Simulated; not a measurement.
**GePt3: two-dimensional strain map**

Computed with DFT PBEsol, scalar-relativistic, plane waves, PAW. Settings: plane waves to 420 eV, k-mesh 10×10×10 (Γ-centred), Gaussian smearing 0.15 eV. Spin–orbit coupling is left out, which can shift energies with elements as heavy as these. No spin polarisation. Energies are free energies at this smearing, counted from the undisturbed cell; pressure is positive in compression.

Reference structure (relaxed at this level; it needn't be the usual structure):

```
Ge Pt
1.0
     3.91668   -3.91230    0.05096
     3.91668    3.91230    0.05096
    -3.85667    0.00000    3.88498
Ge Pt
2 6
Cartesian
  0.1936 0.0000 1.9623
  3.7831 0.0000 2.0246
  1.9883 1.8368 1.9934
  1.9883 -1.8368 1.9934
  5.4667 0.0000 0.2488
  -1.4900 0.0000 3.7381
  3.9167 -2.3571 0.0510
  3.9167 2.3571 0.0510
```

The cell is strained by p along both x and y and by q along z, fractional coordinates fixed. Points are written (p, q).

Energy above the undisturbed cell in meV/atom (a dash: not computed):

```csv
p \ q,-0.030,-0.015,0.000,0.015,0.030
-0.030,104.7,71.2,47.5,32.6,25.7
-0.015,46.7,–,11.3,–,7.9
0.000,15.5,3.7,0.0,–,13.5
0.030,18.7,–,38.1,–,80.7
```

Pressure in GPa:

| p \ q | -0.030 | -0.015 | 0.000 | 0.015 | 0.030 |
| --- | --- | --- | --- | --- | --- |
| -0.030 | 28.0 | 22.2 | 17.0 | 12.3 | 8.1 |
| -0.015 | 17.4 | – | 7.8 | – | 0.0 |
| 0.000 | 8.4 | 4.0 | 0.0 | – | -6.7 |
| 0.030 | -5.5 | – | -11.8 | – | -16.8 |

Cost: 15 runs of about 16 core-minutes in all, on Intel Xeon 6975P-C (Granite Rapids) (shared hosts).